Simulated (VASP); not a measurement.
# Cu3Pd under changes of volume

One of the cells (12.217 Å³/atom); the others are scaled copies at fixed shape and fractional positions:

```xyz
4
Lattice="3.6561 0.0000 0.0000 0.0000 3.6561 0.0000 0.0000 0.0000 3.6561" Properties=species:S:1:pos:R:3 pbc="T T T"
Pd    0.0000    0.0000    0.0000
Cu    1.8280    1.8280    0.0000
Cu    1.8280    0.0000    1.8280
Cu    0.0000    1.8280    1.8280
```

| Quantity | Value |
| --- | --- |
| Program | VASP 6.6.1 |
| Functional | PBEsol |
| Potentials or basis | VASP PAW PBE potentials, release 64 (Pd, Cu) |
| Cutoff | 520 eV |
| k mesh | 6 × 6 × 6 |
| Occupations | fermi-dirac, width 0.05 eV |
| Spin | no spin polarisation |

```csv
volume (Å³/atom),energy over the lowest point (meV/atom),pressure (GPa)
11.729,11.73,7.9
11.973,2.81,3.7
12.217,0.00,0.0
12.462,2.54,-3.3
12.706,?,?
```

**Question.** What does the run at 12.706 Å³/atom give?

**Answer.** Energy over the lowest point 9.80 meV/atom; pressure -6.2 GPa.

Worked out: A Birch-Murnaghan fit of order 2 (a polynomial in V^(-2/3)) to the other rows has its minimum at 12.22 Å³/atom with B0 = V·E''(V) = 178 GPa. It gives 10.05 meV/atom at 12.706 Å³/atom, against the run's 9.80, and -dE/dV = -6.4 GPa, against -6.2.

Energies are extrapolated to zero smearing.

Caveats: the PAW data sets were made with another functional, which shifts forces and pressure a little.

Time and hardware: 5 timed runs behind this (PBEsol equation of state; inputs of 4 atoms) took 12 to 21 s of wall time each (median 14 s), on 2 MPI ranks of Intel Xeon Platinum 8488C (Sapphire Rapids). Launch command: `mpirun -np 2 vasp_std > vasp.out`. The hosts were shared with other jobs, which can slow a run.
